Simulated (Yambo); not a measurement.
# AlP (F-43m) in Yambo: further runs, part 2 of 2

Yambo 5.3.0.

## Step 3: G0W0 quasiparticle levels, PBEsol

Input file g0w05.in:

```
gw0
dyson
el_el_corr
rim_cut
HF_and_locXC
ppa
em1d
RandQpts= 1000000
RandGvec= 50 RL
EXXRLvcs= 44 Ry
VXCRLvcs= 44 Ry
Chimod= "HARTREE"
% BndsRnXp
 1 | 404 |
%
NGsBlkXp= 5 Ry
% LongDrXp
 1 | 1 | 1 |
%
PPAPntXp= 27.21138 eV
% GbndRnge
 1 | 34 |
%
GTermKind= "BG"
DysSolver= "n"
ExtendOut
% QPkrange
 1 | 1 | 4 | 5 |
 21 | 21 | 4 | 5 |
%
```

Input file scf.in:

```
&CONTROL
  calculation = 'scf'
  prefix = 'pwscf'
  outdir = './tmp'
  pseudo_dir = './pseudo'
/
&SYSTEM
  ibrav = 0
  nat = 2
  ntyp = 2
  ecutwfc = 44
  nbnd = 9
  occupations = 'smearing'
  smearing = 'fd'
  degauss = 0.00367493
  force_symmorphic = .true.
/
&ELECTRONS
  conv_thr = 4d-10
  electron_maxstep = 120
  mixing_beta = 0.5
/
ATOMIC_SPECIES
P     30.9738 P.upf
Al    26.9815 Al.upf
CELL_PARAMETERS angstrom
   0.0000000000    2.7255000000    2.7255000000
   2.7255000000    0.0000000000    2.7255000000
   2.7255000000    2.7255000000    0.0000000000
ATOMIC_POSITIONS angstrom
P      4.0882500000    4.0882500000    4.0882500000
Al     0.0000000000    0.0000000000    0.0000000000
K_POINTS automatic
8 8 8 0 0 0
```

Input file nscf.in:

```
&CONTROL
  calculation = 'nscf'
  prefix = 'pwscf'
  outdir = './tmp'
  pseudo_dir = './pseudo'
/
&SYSTEM
  ibrav = 0
  nat = 2
  ntyp = 2
  ecutwfc = 44
  nbnd = 404
  occupations = 'fixed'
  force_symmorphic = .true.
/
&ELECTRONS
  conv_thr = 1d-08
  diago_full_acc = .true.
  diago_thr_init = 1d-06
/
ATOMIC_SPECIES
P     30.9738 P.upf
Al    26.9815 Al.upf
CELL_PARAMETERS angstrom
   0.0000000000    2.7255000000    2.7255000000
   2.7255000000    0.0000000000    2.7255000000
   2.7255000000    2.7255000000    0.0000000000
ATOMIC_POSITIONS angstrom
P      4.0882500000    4.0882500000    4.0882500000
Al     0.0000000000    0.0000000000    0.0000000000
K_POINTS automatic
8 8 8 0 0 0
```

Potentials or basis: PseudoDojo 0.4.1 SR PBEsol standard.

On the command line:

```bash
> OMP_NUM_THREADS=1 pw.x -in scf.in > scf.out
> OMP_NUM_THREADS=1 pw.x -in nscf.in > nscf.out
> cd tmp/pwscf.save; p2y; mv SAVE ../..; cd ../..
> OMP_NUM_THREADS=1 yambo
> mkdir -p g0w05; ln -s $PWD/g0w00/ndb.pp* g0w05/
> mkdir -p g0w05; ln -s $PWD/g0w00/ndb.RIM g0w05/
> OMP_NUM_THREADS=1 yambo -F g0w05.in -J g0w05 -C g0w05_out
```

Yambo's report:

```text
[... sections 02.01 to 02.04 as in the set-up run ...]

  [02.05] Energies & Occupations
  ==============================

  [X] === General ===
  [X] Electronic Temperature                        :  0.000000  0.000000 [eV K]
  [X] Bosonic    Temperature                        :  0.000000  0.000000 [eV K]
  [X] Finite Temperature mode                       : no
  [X] El. density                                   :  0.19757E+24 [cm-3]
  [X] Fermi Level                                   :  5.024797 [eV]

  [X] === Gaps and Widths ===
  [X] Conduction Band Min                           :  1.425586 [eV]
  [X] Valence Band Max                              :  0.000000 [eV]
  [X] Filled Bands                                  :   4
  [X] Empty Bands                                   :     5   404
  [X] Direct Gap                                    :  3.214669 [eV]
  [X] Direct Gap localized at k                     :  1
  [X] Indirect Gap                                  :  1.425586 [eV]
  [X] Indirect Gap between kpts                     :   1  21
  [X] Last valence band width                       :  2.882740 [eV]
  [X] 1st conduction band width                     :  2.791292 [eV]

 [03] Transferred momenta grid and indexing
 ==========================================

 IBZ Q-points                                      :  29
 BZ  Q-points                                      :   512

 K/Q-points units:
 rlu = crystal or reduced units; cc = cartesian coordinates; iku = interal k-units

 Q [ 1]         [rlu]:  0.000000  0.000000  0.000000
 Q [ 2]         [rlu]: -0.14818E-17 -0.14818E-17  0.12500
 Q [ 3]         [rlu]: -0.29636E-17 -0.29636E-17  0.25000
 Q [ 4]         [rlu]: -0.96839E-17 -0.96839E-17  0.37500
 Q [ 5]         [rlu]:  0.59272E-17  0.59272E-17 -0.50000
 Q [ 6]         [rlu]: -0.11025E-17  0.12500      0.12500
 Q [ 7]         [rlu]: -0.14818E-17  0.12500      0.25000
 Q [ 8]         [rlu]: -0.29636E-17  0.12500      0.37500
 Q [ 9]         [rlu]: -0.42107E-17  0.12500      0.50000
 Q [10]         [rlu]:  0.59272E-17  0.12500     -0.37500
 Q [11]         [rlu]: -0.30603E-17  0.12500     -0.25000
 Q [12]         [rlu]:  0.29636E-17  0.12500     -0.12500
 Q [13]         [rlu]: -0.22051E-17  0.25000      0.25000
 Q [14]         [rlu]: -0.39837E-17  0.25000      0.37500
 Q [15]         [rlu]:  0.22525E-16  0.25000      0.50000
[... 12 lines left out ...]
 Q [28]         [rlu]:  0.125000 -0.500000 -0.375000
 Q [29]         [rlu]:  0.250000 -0.500000 -0.250000

 [04] Coloumb potential Random Integration (RIM)
 ===============================================

 Summary of Coulomb integrals for non-metallic bands |Q|[au] RIM/Bare

 Q [1] 0.100000E-4 0.995988 * Q [2] 0.132061 1.066424
 Q [6] 0.152491 1.064810 * Q [12] 0.215655 1.027165
 Q [7] 0.252878 1.020494 * Q [3] 0.264123 1.018189
 Q [13] 0.304982 1.014680 * Q [11] 0.332347 1.012010
 Q [22] 0.340981 1.011726 * Q [8] 0.373526 1.009934
 Q [14] 0.396184 1.009099 * Q [4] 0.396184 1.008982
 Q [17] 0.431310 1.007725 * Q [23] 0.451075 1.007300
 Q [18] 0.457474 1.007180 * Q [10] 0.457474 1.007036
 Q [25] 0.482220 1.006592 * Q [9] 0.499976 1.006221
 Q [15] 0.505756 1.006126 * Q [5] 0.528245 1.005679
 Q [19] 0.544503 1.005499 * Q [16] 0.544503 1.005413
 Q [27] 0.549815 1.005345 * Q [24] 0.570570 1.005083
 Q [26] 0.585654 1.004958 * Q [21] 0.609965 1.004787
 Q [28] 0.628737 1.004608 * Q [20] 0.646965 1.004277
 Q [29] 0.681961 1.004157

 [05] Dipoles
 ============

  [05.01] Setup: observables and procedures
  =========================================

  [WF-Oscillators/G space/Transverse up loader] Normalization (few states)  min/max  :  0.82188E-16   1.0000

  [WR./g0w05//ndb.dipoles]--------------------------------------------------------
   Brillouin Zone Q/K grids (IBZ/BZ)                :    29   512    29   512
   RL vectors                                       :  1837 [WF]
   Fragmentation                                    : yes
   Electronic Temperature                           :  0.000000 [K]
[... 35 lines left out ...]
  Fragmentation                                    : no
  Electronic Temperature                           :  0.000000 [K]
  Bosonic    Temperature                           :  0.000000 [K]
  Green`s function   wavefunctions                 : Perdew, Burke & Ernzerhof SOL(X)+Perdew, Burke & Ernzerhof SOL(C)
  Total number of QP states                        :   4
  Exchange RL vectors                              :  1411
  Exchange summation bands                         :   4
  RIM RL components                                :   51
  RIM random points                                :  1000000

 [xc] E_xc :  -2.478873 [Ha]
      E_xc :  -4.957746 [Ry]

  Local XC kind (lXC) : Perdew, Burke & Ernzerhof SOL(X)+Perdew, Burke & Ernzerhof SOL(C)
  Non-Local XC kind (nlXC) : Hartree-Fock

  Corrections @ K [1] :  [eV]
 <4|nlXC|4> = -13.94843 -0.78566E-18 <4|lXC|4> = -11.79014  0.000000
 <5|nlXC|5> = -5.796393  0.58739E-18 <5|lXC|5> = -10.11851  0.000000

  Corrections @ K [21] :  [eV]
 <4|nlXC|4> = -13.94917  0.60835E-17 <4|lXC|4> = -10.90627 -0.47204E-16
 <5|nlXC|5> = -4.753914  0.12479E-19 <5|lXC|5> = -8.457189  0.23602E-16

 [08] Dyson equation: Newton solver
 ==================================

 [WARNING] Response block size in GW reduced to 65      RL (2976    mHa)

  [08.01] G0W0 (W PPA)
  ====================

  [  GW  ] Bands range     :    1   34
  [GW/PPA] G damping       :  0.100000 [eV]

  QP @ state[ 1 ] K range:  1  1
  QP @ state[ 1 ] b range:   4   5
  QP @ state[ 2 ] K range:  21  21
  QP @ state[ 2 ] b range:   4   5
[... 103 lines left out ...]
   :: Time ordering fails/rest    :  0.500129
   :: Mean rel dev of PP cond     :  0.082840
   Current Q-pt index             :  27
   :: PP condition fails/total    :  0.079053
   :: Time ordering fails/rest    :  0.499100
   :: Mean rel dev of PP cond     :  0.079047
   Current Q-pt index             :  28
   :: PP condition fails/total    :  0.080473
   :: Time ordering fails/rest    :  0.500644
   :: Mean rel dev of PP cond     :  0.080474
   Current Q-pt index             :  29
   :: PP condition fails/total    :  0.081420
   :: Time ordering fails/rest    :  0.498583
   :: Mean rel dev of PP cond     :  0.081430

  [08.02] QP properties and I/O
  =============================

  Legend (energies in eV)
  - B  : Band       - Eo  : bare energy
  - E  : QP energy  - Z   : Renormalization factor
  - So : Sc(Eo)     - S   : Sc(E)
  - dSp: Sc derivative precision

  - lXC: Local XC (Perdew, Burke & Ernzerhof SOL(X)+Perdew, Burke & Ernzerhof SOL(C))
  -nlXC: non-Local XC (Hartree-Fock)

  QP [eV] @ K [1] (iku):  0.000000  0.000000  0.000000
   B=4 Eo=  0.00 E= -0.72 E-Eo= -0.72 Re(Z)=0.78 Im(Z)=-0.163771E-2 nlXC= -13.9484 lXC= -11.7901 So=  1.23252
   B=5 Eo=  3.21 E=  3.44 E-Eo=  0.23 Re(Z)=0.79 Im(Z)=-0.157988E-2 nlXC= -5.79639 lXC= -10.1185 So= -4.03591

  QP [eV] @ K [21] (iku): -0.500000  0.000000  0.000000
   B=4 Eo= -2.14 E= -2.97 E-Eo= -0.83 Re(Z)=0.76 Im(Z)=-0.183433E-2 nlXC= -13.9492 lXC= -10.9063 So=  1.95043
   B=5 Eo=  1.43 E=  1.55 E-Eo=  0.13 Re(Z)=0.80 Im(Z)=-0.154737E-2 nlXC= -4.75391 lXC= -8.45719 So= -3.54681

  [WR./g0w05//ndb.QP]-------------------------------------------------------------
   Lattice constants                                :  5.150449  5.150449  5.150449
   Coulomb cutoff potential                         : none
   Electronic Temperature                           :  0.000000 [K]
   Bosonic    Temperature                           :  0.000000 [K]
   Green`s function   energies                      : Perdew, Burke & Ernzerhof SOL(X)+Perdew, Burke & Ernzerhof SOL(C)
   wavefunctions                                    : Perdew, Burke & Ernzerhof SOL(X)+Perdew, Burke & Ernzerhof SOL(C)
   PPA    diel. fun.  energies                      : Perdew, Burke & Ernzerhof SOL(X)+Perdew, Burke & Ernzerhof SOL(C)
   wavefunctions                                    : Perdew, Burke & Ernzerhof SOL(X)+Perdew, Burke & Ernzerhof SOL(C)
   QP tot states                                    :   4
   GW solver                                        : Newton
   GW approximation                                 : PPA
   PPA imaginary Energy                             :  27.21138 ev
   RIM G`s                                          :   51
   RIM random pts                                   :  1000000
   dS/dw steps                                      :  2
   dS/dw step                                       :  0.100000 ev
   X G`s                                            :   65 used
   X G`s                                            :   65 disk
   X bands                                          :     1   404
   X poles                                          :  100.0000 o/o
   X e/h E range                                    : -1.000000 -1.000000 ev
   X Hxc Kernel                                     : HARTREE
   X BZ energy Double Grid                          : no
   X Optical Averaged directions                    : none
   Sc/G bands                                       :    1   34
   Sc/G damping                                     :  0.100000 ev
   Sc bands terminator                              : yes
   Sc terminator kind                               : BG
   Sc Terminator pole                               :  40.81708
   Sx RL components                                 :  1411

   QP @ state[ 1 ] K range                          :  1  1
   QP @ state[ 1 ] b range                          :   4   5
   QP @ state[ 2 ] K range                          :  21  21
   QP @ state[ 2 ] b range                          :   4   5
   GF energies kind                                 : Perdew, Burke & Ernzerhof SOL(X)+Perdew, Burke & Ernzerhof SOL(C)
   GF WF`s kind                                     : Perdew, Burke & Ernzerhof SOL(X)+Perdew, Burke & Ernzerhof SOL(C)
   Xs energies kind                                 : Perdew, Burke & Ernzerhof SOL(X)+Perdew, Burke & Ernzerhof SOL(C)
   Xs WF`s kind                                     : Perdew, Burke & Ernzerhof SOL(X)+Perdew, Burke & Ernzerhof SOL(C)
```

What came out:

* Band gap on the k mesh, mean-field level: 1.43 eV, indirect (least direct gap 3.21 eV)
* Quasiparticle gap: 2.27 eV
* Least direct quasiparticle gap: 4.16 eV
* Quasiparticle gap at Γ: 4.16 eV
* Band gap of the same states before the correction: 1.43 eV

Quasiparticle terms (eV):
| k point | band | Kohn-Sham level | Vxc | Σx | Σc | Z | result |
| --- | --- | --- | --- | --- | --- | --- | --- |
| (0.000, 0.000, 0.000) | 4 | 0.00 | -11.79 | -13.95 | 1.23 | 0.78 | -0.72 |
| (0.000, 0.000, 0.000) | 5 | 3.21 | -10.12 | -5.80 | -4.04 | 0.79 | 3.44 |
| (0.000, -0.500, -0.500) | 4 | -2.14 | -10.91 | -13.95 | 1.95 | 0.76 | -2.97 |
| (0.000, -0.500, -0.500) | 5 | 1.43 | -8.46 | -4.75 | -3.55 | 0.80 | 1.55 |

Caveat: this version prints the column dSc/dw multiplied by 27.2; the terminator is approximate in this version, by hundredths of an eV. A k mesh can miss the band edges.

## Step 4: How close it comes

Step 2. A measured gap of AlP is 2.505 eV (indirect; 4.2 K; a printed reference work, data compilation); the calculated 7.29 eV misses it by +4.78 eV. So large a miss can be the level of theory's own, or it may mean another phase, state or a wrong row. The value is that of Hartree-Fock on PBEsol, without temperature or zero-point motion.
